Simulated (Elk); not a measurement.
# SnSe: strain and displacement

```xyz
4
Lattice="4.2853 0.0000 0.0000 0.0000 4.2853 0.0000 0.0000 0.0000 10.9907" Properties=species:S:1:pos:R:3 pbc="T T T"
Sn    2.1427    0.0000    4.0911
Sn    0.0000    2.1427    6.8996
Se    2.1427    0.0000    6.7707
Se    0.0000    2.1427    4.2200
```

Atoms are numbered in the order listed.

The cell is the one relaxed in the Materials Project (mp-8936), not relaxed further here; entries there can be hypothetical.

No spin–orbit coupling, which matters for the heavy atoms here.

Theory: DFT, PBE, all-electron APW+lo, Dirac cores, scalar-relativistic bands (Elk 11.2.3 with local patches).

Numerical set-up: a Γ-centred 6×6×3 k mesh, Fermi–Dirac smearing of 0.0272 eV, R·Kmax = 8 on the mean sphere radius, lmax = 10, no spin polarisation; no run of a second program bears this one out, and levels, gaps and moments can depend on Elk's basis and start.

x, y and z are the Cartesian axes of the cell as listed; fractional coordinates follow a strain, and an engineering shear is twice the off-diagonal strain component.

Vzz stands for the principal value of largest size of the field-gradient tensor, whatever its axis.

Spin–orbit coupling is left out, which moves gradients at and beside heavy atoms by some per cent and at worst by a factor of two.

Question: With this change (equal xy, yz and zx engineering shear strains of -3 %), what becomes of the field gradients and gap?

Answer: Vzz in 10²¹ V/m²: Sn1 -13.23 → -13.09 (η = 0.48), Se3 -2.11 → -3.29 (η = 0.27); gap on the k mesh 1.52 → 1.49 eV.

Question: With this change (equal xy, yz and zx engineering shear strains of -1 %), what becomes of the field gradients and gap?

Answer: Vzz in 10²¹ V/m²: Sn1 -13.23 → -13.21 (η = 0.16), Se3 -2.11 → -2.27 (η = 0.03); gap on the k mesh 1.52 → 1.52 eV.

Question: With this change (equal xy, yz and zx engineering shear strains of +2 %), what becomes of the field gradients and gap?

Answer: Vzz in 10²¹ V/m²: Sn1 -13.23 → -13.17 (η = 0.32), Se3 -2.11 → -2.62 (η = 0.27); gap on the k mesh 1.52 → 1.51 eV.

Question: With this change (equal xy, yz and zx engineering shear strains of -2 %), what becomes of the field gradients and gap?

Answer: Vzz in 10²¹ V/m²: Sn1 -13.23 → -13.17 (η = 0.32), Se3 -2.11 → -2.70 (η = 0.15); gap on the k mesh 1.52 → 1.51 eV.

Question: With this change (equal xy, yz and zx engineering shear strains of +3 %), what becomes of the field gradients and gap?

Answer: Vzz in 10²¹ V/m²: Sn1 -13.23 → -13.09 (η = 0.48), Se3 -2.11 → -3.09 (η = 0.41); gap on the k mesh 1.52 → 1.49 eV.

Cost: 6 timed runs behind this (inputs of 4 atoms) needed 4.1 to 4.7 min of wall time each (median 4.2 min), on one thread of Intel Xeon 6975P-C (Granite Rapids), where recorded. Some hosts were shared, so the times are rough.
